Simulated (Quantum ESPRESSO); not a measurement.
# SiO2 (Ama2) in Quantum ESPRESSO: reference runs, part 2 of 2

Quantum ESPRESSO 7.5. The steps go on from the part before.

## (3) Single point, PBE (atoms moved at random, drawn with an rms of 0.05 Å)

pw.in reads:

```
&CONTROL
  calculation = 'scf'
  prefix = 'pwscf'
  outdir = './tmp'
  pseudo_dir = './pseudo'
  tprnfor = .true.
  tstress = .true.
  disk_io = 'nowf'
/
&SYSTEM
  ibrav = 0
  nat = 12
  ntyp = 2
  ecutwfc = 55
  ecutrho = 440
  nbnd = 43
  occupations = 'smearing'
  smearing = 'fd'
  degauss = 0.00367493
/
&ELECTRONS
  conv_thr = 2.4d-09
  electron_maxstep = 120
  mixing_beta = 0.5
/
ATOMIC_SPECIES
Si    28.0850 Si.pbe-n-rrkjus_psl.1.0.0.UPF
O     15.9990 O.pbe-n-kjpaw_psl.0.1.UPF
CELL_PARAMETERS angstrom
   8.2770600300    0.0000000000    0.0000000000
   0.0000000000    4.4043379700    2.4810154021
   0.0000000000   -4.4043379700    2.4810154021
ATOMIC_POSITIONS crystal
Si     0.0649150000    0.6588360000    0.3420220000
Si     0.5642470000    0.3404550000    0.6631050000
Si     0.4435280000    0.6693570000    0.3384910000
Si     0.9343880000    0.3243620000    0.6598150000
O      0.9605920000    0.9684650000    0.5346630000
O      0.5041920000    0.3969890000    0.3927290000
O      0.0400640000    0.5374370000    0.9744550000
O      0.7499110000    0.4219530000    0.7417010000
O      0.4581760000    0.5461740000    0.9735270000
O      0.2491490000    0.7475770000    0.4353170000
O      0.5403490000    0.9679010000    0.5392540000
O      0.0050740000    0.3996040000    0.3972380000
K_POINTS automatic
4 6 6 0 0 0
```

Potentials or basis: SSSP 1.3 efficiency PBE.

Launch:

```sh
$ OMP_NUM_THREADS=1 pw.x -in pw.in > pw.out
```

pw.out:

```text
This program is part of the open-source Quantum ESPRESSO suite
     for quantum simulation of materials; please cite
         "P. Giannozzi et al., J. Phys.:Condens. Matter 21 395502 (2009);
         "P. Giannozzi et al., J. Phys.:Condens. Matter 29 465901 (2017);
         "P. Giannozzi et al., J. Chem. Phys. 152 154105 (2020);
     in publications or presentations arising from this work. More details at

     file O.pbe-n-kjpaw_psl.0.1.UPF: wavefunction(s)  2P renormalized

     G-vector sticks info
     --------------------
     sticks:   dense  smooth     PW     G-vecs:    dense   smooth      PW
     Sum        5227    2621    785               190273    67301   11053

     Using Slab Decomposition

     bravais-lattice index     =            0
     lattice parameter (alat)  =      15.6414  a.u.
     unit-cell volume          =    1220.7108 (a.u.)^3
     number of atoms/cell      =           12
     number of atomic types    =            2
     number of electrons       =        64.00
     number of Kohn-Sham states=           43
     kinetic-energy cutoff     =      55.0000  Ry
     charge density cutoff     =     440.0000  Ry
     scf convergence threshold =      2.4E-09
     mixing beta               =       0.5000
     number of iterations used =            8  plain     mixing
     Exchange-correlation= SLA  PW   PBX  PBC
                           (   1   4   3   4   0   0   0)

     celldm(1)=  15.641377  celldm(2)=   0.000000  celldm(3)=   0.000000
     celldm(4)=   0.000000  celldm(5)=   0.000000  celldm(6)=   0.000000

     crystal axes: (cart. coord. in units of alat)
               a(1) = (   1.000000   0.000000   0.000000 )
               a(2) = (   0.000000   0.532114   0.299746 )
               a(3) = (   0.000000  -0.532114   0.299746 )

     reciprocal axes: (cart. coord. in units 2 pi/alat)
               b(1) = (  1.000000  0.000000 -0.000000 )
               b(2) = ( -0.000000  0.939649  1.668079 )
               b(3) = (  0.000000 -0.939649  1.668079 )

     PseudoPot. # 1 for Si read from file:
     Si.pbe-n-rrkjus_psl.1.0.0.UPF
     Pseudo is Ultrasoft + core correction, Zval =  4.0
     Generated using "atomic" code by A. Dal Corso  v.5.1
     Using radial grid of 1141 points,  6 beta functions with:
[... 46 lines left out ...]
        k(    3) = (   0.0000000  -0.3132162   0.5560264), wk =   0.0277778
        k(    4) = (   0.0000000   0.4698243  -0.8340396), wk =   0.0138889
        k(    5) = (   0.0000000   0.0000000   0.5560264), wk =   0.0277778
        k(    6) = (   0.0000000  -0.1566081   0.8340396), wk =   0.0277778
[... 68 lines left out ...]
        k(   75) = (   0.5000000  -0.4698243  -0.2780132), wk =   0.0277778
        k(   76) = (   0.5000000  -0.7830405  -0.2780132), wk =   0.0277778

     Dense  grid:   190273 G-vectors     FFT dimensions: ( 108,  64,  64)

     Smooth grid:    67301 G-vectors     FFT dimensions: (  75,  45,  45)

     Initial potential from superposition of free atoms

     starting charge      63.9978, renormalised to      64.0000
     Starting wfcs are   48 randomized atomic wfcs

     Self-consistent Calculation

     iteration #  1     ecut=    55.00 Ry     beta= 0.50
     Davidson diagonalization with overlap
     ethr =  1.00E-02,  avg # of iterations =  3.3

     total energy              =    -379.27629353 Ry
     estimated scf accuracy    <       3.16766360 Ry
[... 71 lines left out ...]
     iteration # 12     ecut=    55.00 Ry     beta= 0.50
     Davidson diagonalization with overlap
     ethr =  6.87E-12,  avg # of iterations =  2.6

     End of self-consistent calculation

          k = 0.0000 0.0000 0.0000 (  8429 PWs)   bands (ev):

   -18.5803 -18.0369 -17.2597 -16.6692 -16.5160 -16.4084 -16.2487 -15.8782
    -8.5442  -7.4623  -5.4701  -4.9228  -4.7012  -4.6365  -4.4404  -4.1468
    -2.2036  -1.9667  -1.5791  -1.4126  -1.1928  -1.1629  -1.0014  -0.8019
    -0.7139  -0.5529  -0.0904   0.0464   0.2837   0.4708   0.8693   0.9647
     6.6016   8.9444   9.5027   9.8449  10.1535  10.8982  11.0981  11.2888
    11.6073  11.7668  12.3848
[... 669 lines left out ...]
   -18.1237 -17.8240 -17.3590 -17.2159 -16.7046 -16.5743 -16.1855 -15.9702
    -7.3907  -7.0104  -5.7239  -5.6283  -4.5480  -4.4026  -4.1604  -3.9817
    -2.2015  -1.9785  -1.8351  -1.7390  -1.4474  -1.2798  -1.0952  -0.9882
    -0.8708  -0.6820  -0.3106  -0.0544   0.1922   0.3639   0.5482   0.7971
     8.9465   9.2737   9.8639  10.1211  10.2970  10.5729  10.9716  11.1546
    11.7191  11.7624  11.9934

     the Fermi energy is     4.9332 ev

!    total energy              =    -380.28167409 Ry
     estimated scf accuracy    <          1.4E-09 Ry
     smearing contrib. (-TS)   =      -0.00000000 Ry
     internal energy E=F+TS    =    -380.28167409 Ry

     The total energy is F=E-TS. E is the sum of the following terms:
     one-electron contribution =    -196.51871343 Ry
     hartree contribution      =     129.51971261 Ry
     xc contribution           =     -85.95872502 Ry
     ewald contribution        =    -151.35625001 Ry
     one-center paw contrib.   =     -75.96769824 Ry

     convergence has been achieved in  12 iterations

     Forces acting on atoms (cartesian axes, Ry/au):

     atom    1 type  1   force =     0.01270940    0.09317079   -0.02686671
     atom    2 type  1   force =    -0.04640661   -0.03640212   -0.02616864
     atom    3 type  1   force =    -0.12481560   -0.02318796   -0.07183514
     atom    4 type  1   force =     0.08405430    0.03936275    0.04207024
     atom    5 type  2   force =    -0.03021051   -0.01895003    0.00120064
     atom    6 type  2   force =     0.00393544   -0.00845526   -0.00880039
     atom    7 type  2   force =    -0.00392212    0.00401459   -0.01113282
     atom    8 type  2   force =    -0.00030509    0.00861742    0.01547695
     atom    9 type  2   force =     0.00263366    0.01232094   -0.01389872
     atom   10 type  2   force =     0.08354895   -0.00207986   -0.00154675
     atom   11 type  2   force =     0.07424826    0.05425185    0.12190134
     atom   12 type  2   force =    -0.05547010   -0.12266312   -0.02039999

     Total force =     0.310629     Total SCF correction =     0.000041

     Computing stress (Cartesian axis) and pressure

          total   stress  (Ry/bohr**3)                   (kbar)     P=       56.98
   0.00044343   0.00003711   0.00013422           65.23        5.46       19.74
   0.00003711   0.00032705   0.00020959            5.46       48.11       30.83
   0.00013422   0.00020959   0.00039148           19.74       30.83       57.59

=------------------------------------------------------------------------------=
   JOB DONE.
=------------------------------------------------------------------------------=
```

Run time: 17 min. Hardware: 1 thread of AMD EPYC 7R43 (Zen 3), shared host; peak memory 1.1 GiB.

Results:

```yaml
Free_energy: -5173.9958 eV
Pressure: 5.7 GPa
Largest_force: 3.926 eV/Å
Band_gap_on_the_k_mesh: 5.64 eV, direct
```

Forces on the atoms (eV/Å):
```
Si   0.327  2.396 -0.691
Si  -1.193 -0.936 -0.673
Si  -3.209 -0.596 -1.847
Si   2.161  1.012  1.082
O   -0.777 -0.487  0.031
O    0.101 -0.217 -0.226
O   -0.101  0.103 -0.286
O   -0.008  0.222  0.398
O    0.068  0.317 -0.357
O    2.148 -0.053 -0.040
O    1.909  1.395  3.134
O   -1.426 -3.154 -0.525
```

Levels at points of the mesh, in eV from the valence-band top:
| k point | band 28 | band 29 | band 30 | band 31 | band 32 | band 33 | band 34 | band 35 | band 36 | band 37 |
| --- | --- | --- | --- | --- | --- | --- | --- | --- | --- | --- |
| (0.00, 0.00, 0.00) | -0.92 | -0.68 | -0.49 | -0.10 | 0.00 | 5.64 | 7.98 | 8.54 | 8.88 | 9.19 |
| (0.00, 0.00, -0.50) | -1.01 | -0.87 | -0.68 | -0.46 | -0.28 | 7.86 | 8.34 | 9.13 | 9.24 | 9.39 |
| (0.00, -0.50, -0.50) | -1.20 | -0.89 | -0.61 | -0.46 | -0.03 | 7.97 | 8.23 | 8.99 | 9.24 | 9.37 |
| (-0.50, 0.00, 0.00) | -0.80 | -0.59 | -0.51 | -0.19 | 0.00 | 6.35 | 6.66 | 8.89 | 9.17 | 9.56 |
| (-0.50, 0.00, -0.50) | -0.91 | -0.84 | -0.57 | -0.44 | -0.36 | 8.23 | 8.34 | 8.49 | 9.04 | 9.42 |
| (-0.50, -0.50, -0.50) | -0.99 | -0.83 | -0.56 | -0.44 | -0.09 | 8.16 | 8.40 | 8.59 | 8.85 | 9.38 |
| (0.00, -0.50, 0.00) | -1.02 | -0.85 | -0.69 | -0.40 | -0.07 | 7.82 | 8.39 | 9.12 | 9.25 | 9.48 |
| (0.50, -0.50, 0.00) | -0.90 | -0.67 | -0.54 | -0.47 | -0.12 | 8.04 | 8.49 | 8.70 | 8.83 | 9.44 |
